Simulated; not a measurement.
Property card for HfRu

These are results of DFT PBE, scalar-relativistic, plane waves, PAW, not measurements.

Settings: cutoff 420 eV, Γ-centred mesh 14×14×14 on the computed 2-atom cell, Gaussian smearing of 0.10 eV; no spin polarisation.

The structure is relaxed at this level of theory with its symmetry kept. Whether it is the stable form of this composition wasn't checked.

The structure is cubic, space group Pm-3m (No. 221). The conventional cell has a = 3.248 Å, b = 3.248 Å, c = 3.248 Å, α = 90.00°, β = 90.00°, γ = 90.00°. Hf (site symmetry m-3m) has 8 Ru at 2.81 Å as nearest neighbours. Around Ru (site symmetry m-3m) lie 8 Hf at 2.81 Å.

```
Volume per atom                                                   : 17.13 Å³
Formation energy from the elements' standard states (uncorrected) : -0.767 eV/atom
Kohn–Sham band gap                                                : none (metal)
Density of states at the Fermi level                              : 0.33 states/eV per cell
Löwdin character within 0.5 eV of the Fermi level                 : Ru 4d 48 %, Hf 5d 39 %, unprojected 7 %
Bader charges (e)                                                 : Hf (1 in the cell) 1.46, Ru (1 in the cell) -1.46
```

Spin-orbit coupling is left out, which matters for the bands of heavy elements.

Cost: 1 run of about 0.41 core-minutes, on Arm Neoverse V1 (shared hosts).